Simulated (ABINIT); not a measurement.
The system is HfS2.

```
Hf S
1.0
     3.63966    0.00000    0.00000
    -1.81983    3.15204    0.00000
     0.00000    0.00000    6.05556
Hf S
1 2
Direct
  0.00000 0.00000 0.00000
  0.33333 0.66667 0.23605
  0.66667 0.33333 0.76395
```

The cell is a database's computed one.

Program: ABINIT 10.8.3 (patched build). Alike in all runs: no spin polarisation; cell as given; cutoff (eV) 544; smearing fermi-dirac 0.05 eV. Hardware: 1 thread of Arm Neoverse V1 (shared host).

Order these runs on this cell by their wall time, lowest first.
A. task single point; level LDA; potentials or basis JTH PAW LDA v2.0; k mesh 5 × 5 × 3
B. task band structure; level LDA-VWN; potentials or basis JTH PAW LDA v2.0; k mesh 8 × 8 × 5
C. task single point; level PBEsol; potentials or basis JTH PAW PBE v2.0; k mesh 6 × 6 × 4

A (15 s), C (35 s), B (98 s).

Runs at the PBE level aren't shown here.
